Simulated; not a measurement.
Calculated with an electronic-structure code: SbPt, vacancy hop by nudged elastic band

Launch command:

```bash
dft run input.yaml --threads 4 --pin off --max-ram 8192MiB --backend cpu --events-out ev --progress --plain --runs-dir out
```

The input file (plane waves):

```yaml
crystal:
  lattice:
    - [4.112658, 7.123322, 0.0]
    - [-4.112658, 7.123322, 0.0]
    - [0.0, 0.0, 5.449023]
  atoms:
    - { symbol: Pt, position: [-0.00528473, 0.0041698, 0.49850796] }
    - { symbol: Sb, position: [0.16848347, 0.16362942, 0.25612787] }
    - { symbol: Sb, position: [0.33506763, 0.3305671, 0.75169201] }
    - { symbol: Pt, position: [0.00480426, 0.49719158, -0.00528405] }
    - { symbol: Pt, position: [-0.00366907, 0.50024145, 0.5009275] }
    - { symbol: Sb, position: [0.17094985, 0.66456364, 0.24890476] }
    - { symbol: Sb, position: [0.33145041, 0.83572931, 0.75313759] }
    - { symbol: Pt, position: [0.50370604, -0.00407624, -0.00093472] }
    - { symbol: Pt, position: [0.49953023, 0.00200658, 0.50625011] }
    - { symbol: Sb, position: [0.66964837, 0.16711592, 0.2599591] }
    - { symbol: Sb, position: [0.83523349, 0.33268705, 0.74481754] }
    - { symbol: Pt, position: [0.50318659, 0.49516323, -0.00381373] }
    - { symbol: Pt, position: [0.50133494, 0.49697745, 0.50069302] }
    - { symbol: Sb, position: [0.66622402, 0.66298758, 0.24409427] }
    - { symbol: Sb, position: [0.83241561, 0.83226535, 0.75363487] }
kpoints:
  mp_grid: { grid: [2, 2, 3] }
magnetization:
  spin_polarized: false
scf:
  occupations: { method: fermi_dirac, width: 0.1 }
hamiltonian:
  pseudopotentials: { kind: paw }
  xc: pbe
basis:
  ecutwfc: 420
neb:
  images: 5
  relax_end_points: true
  climbing: true
  f_tol: 0.05
  max_iterations: 40
  order_check: false
  final_atoms:
    - { symbol: Pt, position: [0.00364924, -0.00292535, 0.00698707] }
    - { symbol: Sb, position: [0.16848347, 0.16362942, 0.25612787] }
    - { symbol: Sb, position: [0.33506763, 0.3305671, 0.75169201] }
    - { symbol: Pt, position: [0.00480426, 0.49719158, -0.00528405] }
    - { symbol: Pt, position: [-0.00366907, 0.50024145, 0.5009275] }
    - { symbol: Sb, position: [0.17094985, 0.66456364, 0.24890476] }
    - { symbol: Sb, position: [0.33145041, 0.83572931, 0.75313759] }
    - { symbol: Pt, position: [0.50370604, -0.00407624, -0.00093472] }
    - { symbol: Pt, position: [0.49953023, 0.00200658, 0.50625011] }
    - { symbol: Sb, position: [0.66964837, 0.16711592, 0.2599591] }
    - { symbol: Sb, position: [0.83523349, 0.33268705, 0.74481754] }
    - { symbol: Pt, position: [0.50318659, 0.49516323, -0.00381373] }
    - { symbol: Pt, position: [0.50133494, 0.49697745, 0.50069302] }
    - { symbol: Sb, position: [0.66622402, 0.66298758, 0.24409427] }
    - { symbol: Sb, position: [0.83241561, 0.83226535, 0.75363487] }
```

Origin of the cell: a database entry, scaled a little.

The cell is 2×2×1 cells of SbPt with one Pt taken out; atom 1 (Pt) hops into the empty site, 2.68 Å away before the end points are relaxed. All atoms were shaken by about 0.02 Å first.

Output (shortened):

```
Warning: neb: disabling space-group detection — the band's intermediate images generally break the endpoint symmetry, so no spatial operation reduces the k-mesh or symmetrises the density, ex […]
Pseudopotentials: kind: paw
Pseudopotential: Pt, paw, valence charge 18, recommended cutoff 420 eV (normal), Pt.paw
Pseudopotential: Sb, paw, valence charge 15, recommended cutoff 420 eV (normal), Sb.paw
Functional definition: PBE
  exchange = pbe_x(kappa = kappa, mu = beta*pi^2/3)
  correlation = pbe_c(beta = beta)
parallel-image band execution: 2 concurrent image workers
NEB image 0
Crystal: 15 atoms, lattice volume = 319.267 Å³
Basis set: ecut = 420 eV, 6277 PW (Γ), exchange–correlation on 120×120×80 points (8 copies of the dense FFT grid, shifted against one another)
Bands: 148, of which v1, the nominal top of the filled ones, is band 123 counted from 1 (122 counted from 0)
[… 6 lines left out …]
Initial density: superposition of atomic densities (neutral atoms: chi_scale 0, normalization atom), corrected by the library's trained network
Functional: x = pbe(κ = 0.804, μ = 0.219515), c = pbe(β = 0.066725)
SCF iter   1: F=—  HF=-139542.169664 eV  Δρ=3.40e-3  dr2=6.92e-2  defer=24
SCF iter   2: F=—  HF=-139542.164602 eV  Δρ=1.26e-3  dr2=3.90e-3  defer=35
SCF iter   3: F=—  HF=-139542.163934 eV  Δρ=6.41e-4  dr2=1.71e-3  defer=35
[… 2 lines left out …]
SCF iter   6: F=—  HF=-139542.163762 eV  Δρ=1.54e-5  dr2=1.21e-6  defer=35
SCF iter   7: F=—  HF=-139542.163762 eV  Δρ=4.59e-6  dr2=1.08e-7  defer=35
SCF iter   8: F=-139542.163762 eV  HF=-139542.163762 eV  Δρ=1.78e-6  dr2=1.59e-8
NEB iter   1: max|band force component| = 5.165e0 eV/Å  barrier→ = 3.2195 eV  barrier← = 3.2195 eV  Δτ_max = 0.2000 Å  (57 SCF iters)
NEB iter   2: max|band force component| = 9.356e-1 eV/Å  barrier→ = 1.5404 eV  barrier← = 1.5404 eV  Δτ_max = 0.1220 Å  (42 SCF iters)
NEB iter   3: max|band force component| = 2.878e-1 eV/Å  barrier→ = 1.4988 eV  barrier← = 1.4988 eV  CI = image 3  Δτ_max = 0.0219 Å  (37 SCF iters)
NEB iter   4: max|band force component| = 7.854e-2 eV/Å  barrier→ = 1.4924 eV  barrier← = 1.4924 eV  CI = image 3  Δτ_max = 0.0114 Å  (32 SCF iters)
NEB iter   5: max|band force component| = 2.723e-2 eV/Å  barrier→ = 1.4922 eV  barrier← = 1.4922 eV  CI = image 3  Δτ_max = 0.0000 Å  (30 SCF iters)
--- NEB band (7 images, 5 band iterations, 198 SCF iterations, 54 more in tests of the images' electronic states and relaxations of end points) ---
  forward barrier  = 1.492184 eV
  backward barrier = 1.492166 eV
  lagrangian_above_aufbau_ev (what the smearing adds, to first order; not taken off the barriers): saddle image -0.148572 eV, end points -0.119777 and -0.119826 eV
  climbing image's point = of an order that was not read
  energies are F+E_penalty+E_count in eV, relative to image 0
  image     s (Å)  Δ vs image 0  max|band force component| (eV/Å)
      0    0.0000      0.000000                                 —
      1    0.4936      0.305986                          1.293e-2
      2    0.9872      0.990721                          2.723e-2
  *   3    1.4808      1.492184                          7.766e-3
      4    1.9735      0.991122                          1.572e-2
      5    2.4662      0.307266                          1.428e-2
      6    2.9589      0.000018                                 —
```

The converged band:

```csv
image,path over all atoms (Å),ΔF (eV),Pt x,y,z (Å)
0,0.00,0.000,0.01,0.00,2.73
1,0.49,0.306,0.01,0.00,2.33
2,0.99,0.991,0.01,0.00,1.87
3,1.48,1.492,0.01,0.00,1.37
4,1.97,0.991,0.01,0.00,0.87
5,2.47,0.307,0.01,0.00,0.41
6,2.96,0.000,0.01,0.00,0.01
```

Relaxed start, forces in eV/Å:

```xyz
15
Lattice="4.113 7.123 0.000 -4.113 7.123 0.000 0.000 0.000 5.449" Properties=species:S:1:pos:R:3:forces:R:3 pbc="T T T" image=0
Pt    0.009   -0.003    2.728    0.000    0.000    0.000
Sb    0.009    2.289    1.317    0.000    0.000    0.000
Sb    0.009    4.746    4.010    0.000    0.000    0.000
Pt   -2.048    3.559    0.003    0.000    0.000    0.000
Pt   -2.047    3.559    2.728    0.000    0.000    0.000
Sb   -2.119    5.975    1.317    0.000    0.000    0.000
Sb   -2.119    8.266    4.138    0.000    0.000    0.000
Pt    2.065    3.559    0.003    0.000    0.000    0.000
Pt    2.065    3.559    2.728    0.000    0.000    0.000
Sb    2.137    5.975    1.317    0.000    0.000    0.000
Sb    2.137    8.266    4.138    0.000    0.000    0.000
Pt    0.009    7.121    0.003    0.000    0.000    0.000
Pt    0.009    7.121    2.728    0.000    0.000    0.000
Sb    0.009    9.495    1.446    0.000    0.000   -0.001
Sb    0.009   11.952    4.138    0.000    0.000    0.000
```

Highest image (3), forces in eV/Å:

```xyz
15
Lattice="4.113 7.123 0.000 -4.113 7.123 0.000 0.000 0.000 5.449" Properties=species:S:1:pos:R:3:forces:R:3 pbc="T T T" image=3
Pt    0.011   -0.002    1.367    0.000    0.000   -0.002
Sb    0.011    2.522    1.367    0.000   -0.008    0.003
Sb    0.011    4.747    4.093    0.000    0.000   -0.007
Pt   -2.109    3.523   -0.028   -0.003   -0.001   -0.004
Pt   -2.108    3.523    2.762   -0.002   -0.001    0.004
Sb   -1.915    5.859    1.367   -0.007    0.004    0.003
Sb   -2.293    8.165    4.091    0.003    0.002    0.000
Pt    2.131    3.523   -0.028    0.003   -0.002   -0.004
Pt    2.130    3.523    2.762    0.002   -0.001    0.004
Sb    1.937    5.859    1.367    0.007    0.004    0.003
Sb    2.315    8.165    4.091   -0.003    0.002    0.000
Pt    0.011    7.194   -0.028    0.000    0.003   -0.004
Pt    0.011    7.194    2.762    0.000    0.002    0.004
Sb    0.011    9.495    1.368    0.000    0.000    0.000
Sb    0.011   12.156    4.091    0.000   -0.003    0.000
```

Relaxed end, forces in eV/Å:

```xyz
15
Lattice="4.113 7.123 0.000 -4.113 7.123 0.000 0.000 0.000 5.449" Properties=species:S:1:pos:R:3:forces:R:3 pbc="T T T" image=6
Pt    0.012   -0.002    0.008    0.002    0.000   -0.006
Sb    0.013    2.290    1.417   -0.001   -0.002    0.001
Sb    0.014    4.747    4.173   -0.004    0.001   -0.002
Pt   -2.043    3.560    0.005   -0.001   -0.002    0.002
Pt   -2.044    3.561    2.730    0.002   -0.002    0.002
Sb   -2.115    5.976    1.415   -0.001    0.001    0.002
Sb   -2.115    8.267    4.045    0.001   -0.001    0.000
Pt    2.070    3.560    0.007    0.001   -0.001    0.000
Pt    2.070    3.559    2.731    0.000    0.000   -0.001
Sb    2.140    5.975    1.417    0.003    0.001    0.001
Sb    2.142    8.267    4.044    0.000    0.000    0.001
Pt    0.014    7.121    0.006   -0.001    0.003   -0.001
Pt    0.012    7.122    2.731    0.001    0.000    0.002
Sb    0.014    9.495    1.288   -0.001    0.004   -0.001
Sb    0.013   11.954    4.045   -0.002   -0.001    0.000
```

Barrier of this path: 1.49 eV forwards, 1.49 eV backwards, after 5 band iterations.

Caveats: no moments, though an odd count or open d shells may carry them; no spin-orbit coupling, though heavy elements are present; the k mesh is coarse if the cell is a metal; a small cell with a neutral vacancy and no spin, whose shape can make like sites unlike; the cell is held at a rescaled volume, and strain moves barriers; the hop was drawn among near neighbours and need not be the easiest path; few images and a loose tolerance, and neither the top nor the ends were tested for their order.

Time: 5.4 min on 4 threads of Intel(R) Xeon(R) Platinum 8259CL CPU @ 2.50GHz (Skylake/Cascade Lake), on a shared host, peak memory 2.2 GiB, from the program's own first density.
